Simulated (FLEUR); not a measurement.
## PdPt: single point with PBEsol

The system is PdPt.

```xyz
2
Lattice="1.3105 0.7566 4.3199 -1.3105 0.7566 4.3199 0.0000 -1.5132 4.3199" Properties=species:S:1:pos:R:3 pbc="T T T"
Pt    0.0000    0.0000    6.4798
Pd    0.0000    0.0000    0.0000
```

The cell comes from a database or a generator and needn't be the stable form of this composition.

```
Program             : FLEUR MaX-R8.1 (later development tree)
Task                : single point
Functional          : PBEsol
Potentials or basis : all-electron
Basis               : FLAPW
Kmax                : 4.39 1/bohr
k mesh              : 11 × 11 × 11
Occupations         : fermi-dirac, width 0.05 eV
Spin                : no spin polarisation
```

- Band gap on the k mesh: none (metal or under the smearing width)
- Valence electrons inside the program's atomic spheres: Pt 15.64; Pd 16.24 (radii Pt 2.23, Pd 2.23 bohr)

Levels at points of the mesh, in eV from the Fermi level:
```
           k point  band 14  band 15  band 16  band 17  band 18  band 19  band 20  band 21  band 22  band 23
(0.00, 0.00, 0.00)    -3.89    -3.89    -1.76    -1.76    -0.34     0.07     0.07     7.83    14.66    15.76
```

Core levels (eV from the Fermi level):
```csv
atom,levels
1 Pt,"1s1/2 -78285.0, 2s1/2 -13740.2, 2p1/2 -13168.4, 2p3/2 -11440.1, 3s1/2 -3225.0, 3p1/2 -2968.6, 3p3/2 -2588.8, 4s1/2 -690.7, 3d3/2 -2162.2, 3d5/2 -2080.3, 4p1/2 -582.0, 4p3/2 -491.4, 4d3/2 -313.5, 4d5/2 -296.7, 4f5/2 -69.3, 4f7/2 -65.9"
2 Pd,"1s1/2 -24138.5, 2s1/2 -3523.3, 2p1/2 -3268.6, 2p3/2 -3109.3, 3s1/2 -634.6, 3p1/2 -534.1, 3p3/2 -506.3, 3d3/2 -328.2, 3d5/2 -322.6"
```

Run time: 110 s on 1 thread of Arm Neoverse V2, with other jobs on the host, peak memory 0.07 GiB.

The run has no spin-orbit coupling, so splittings on Pt are missing.
